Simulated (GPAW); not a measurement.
Crystal: GaAs.

```
CELL_PARAMETERS angstrom
3.99359 0.00000 0.00000
-1.99680 3.45855 0.00000
0.00000 0.00000 6.58611
ATOMIC_POSITIONS crystal
As 0.66667 0.33333 0.87402
As 0.33333 0.66667 0.37402
Ga 0.66667 0.33333 0.49998
Ga 0.33333 0.66667 0.99998
```

Measurements of this composition are mostly on another form, of space group No. 216.

Program: GPAW 26.7.0. Alike in all runs: cell as given.

Q: Order these runs on this cell by their band gap on the k mesh, lowest first.
A. level vdW-DF2; potentials or basis GPAW PAW data sets (gpaw-data 1.2.1), pw; spin SOC, no magnetisation; k mesh 6 × 6 × 3; cutoff (eV) 600; smearing fermi-dirac 0.05 eV; band path GMKGALHA,LM,KH; band points 60; spin axis theta (degrees) 90; spin axis phi (degrees) 45; soc after scf second variation
B. level TB-mBJ; potentials or basis GPAW PAW data sets for LDA (gpaw-data 1.2.1), pw; spin off; k mesh 6 × 6 × 4; cutoff (eV) 600; smearing fermi-dirac 0.05 eV
C. level PBE; potentials or basis GPAW PAW data sets (gpaw-data 1.2.1), pw; spin off; k mesh 6 × 6 × 4; cutoff (eV) 450; smearing fermi-dirac 0.001 eV

A: A (0.21 eV), C (0.53 eV), B (1.54 eV).

Caveats: spin-orbit coupling was added after a scalar SCF, so levels and gaps hold it while energy, forces, pressure and moments don't (some runs); this program's spin-orbit splittings come out too wide for heavy elements (some runs); the dielectric constant isn't converged in the k mesh (some runs); the gap is small at this level, which inflates the dielectric constant (some runs); the long-wavelength limit can be off by a per cent or two (some runs); an odd mesh through Γ misses points on the zone boundary, where band edges often lie (some runs).

Run times: 3 timed runs behind this (inputs of 4 atoms) needed 31 s to 13 min of wall time each, on one thread of various AMD EPYC, Arm Neoverse and Intel Xeon processors. For example: TB-mBJ single point, 31 s; vdW-DF2 band structure, 54 s. The times give a sense of scale, and aren't a controlled comparison. The hosts were shared with other jobs.
